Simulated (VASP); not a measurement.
Set up this calculation in VASP 6.6.1, as the native input.

```
Task                   : single point
Functional             : PBE
Dispersion             : D3(BJ)
Potentials or basis    : VASP PAW PBE potentials, release 64 (In_d, Cl)
Cutoff                 : 520 eV
k mesh                 : 8 × 8 × 6
Occupations            : gaussian, width 0.05 eV
Spin                   : no spin polarisation
Dipole correction      : no
Further INCAR settings : ALGO = Fast; EDIFF = 1e-06; NBANDS = 28
```

The structure of InCl lies in POSCAR:

```
InCl
1.0
    2.1634359869     -6.1076366535      0.0000000000
    2.1634359869      6.1076366535      0.0000000000
    0.0000000000      0.0000000000      4.4336964700
In Cl
2 2
Direct
    0.3903012600      0.6096987400      0.7500000000
    0.6096987400      0.3903012600      0.2500000000
    0.8404269000      0.1595731000      0.2500000000
    0.1595731000      0.8404269000      0.7500000000
```

The cell comes from a database or a generator and needn't be the stable form of this composition.

The input as run:

INCAR

```
  PREC = Accurate
  ENCUT = 520
  EDIFF = 1E-6
  ISMEAR = 0
  SIGMA = 0.05
  LREAL = F
  LASPH = T
  NELM = 100
  ALGO = Fast
  ISIF = 2
  LWAVE = F
  LCHARG = F
  GGA = PE
  IVDW = 12
  NBANDS = 28
```

KPOINTS

```
Automatic mesh
0
Gamma
  8 8 6
```

Potentials or basis: VASP PAW PBE potentials, release 64 (In_d, Cl).

Run with:

```bash
$ cat potpaw_PBE.64/In_d/POTCAR potpaw_PBE.64/Cl/POTCAR > POTCAR
$ mpirun -np 1 vasp_std > vasp.out
```

It gave:

The pressure is -0.2 GPa, the largest force is 0.116 eV/Å and the band gap on the k mesh is 1.15 eV, indirect (least direct gap 1.41 eV). The dispersion energy per atom is -0.227 eV.

Caveat: spin-orbit coupling is left out, which moves the levels of the heavy elements.

It took 2.3 min on 1 thread of Intel(R) Xeon(R) 6975P-C (Granite Rapids), on a shared host, peak memory 0.43 GiB.
